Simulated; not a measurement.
# Al2Au: the effect of functional

The system is Al2Au.

```
Au Al
1.0
     0.00000    2.93876    2.93876
     2.93876    0.00000    2.93876
     2.93876    2.93876    0.00000
Au Al
1 2
Direct
  0.00000 0.00000 0.00000
  0.75000 0.75000 0.75000
  0.25000 0.25000 0.25000
```

The cell isn't the ideal one: volume scaled by 0.94.

Alike in all runs:

| Item | Value |
| --- | --- |
| Program | unnamed code |
| Task | single point |
| Potentials or basis | all-electron LAPW, scalar-relativistic |
| Basis error allowed | 0.002 eV/atom |
| k mesh | 8 × 8 × 8 |
| Occupations | fermi-dirac, width 0.05 eV |
| Spin | no spin polarisation |

| functional | cutoff | pressure (GPa) |
| --- | --- | --- |
| LDA | 241 eV (chosen from the basis error) | 5.1 |
| PBEsol | 240 eV (chosen from the basis error) | ? |
| r2SCAN | 240 eV (chosen from the basis error) | 9.2 |

What does the run with functional PBEsol give?

Pressure 8.3 GPa.

Wall times with 3 atoms in the input: LDA single point, 14 s; PBEsol single point, 16 s; r2SCAN single point, 20 s. They ran on 2 threads of AMD EPYC 7571. The times give a sense of scale, and aren't a controlled comparison. The hosts were shared, and the program was a development build.
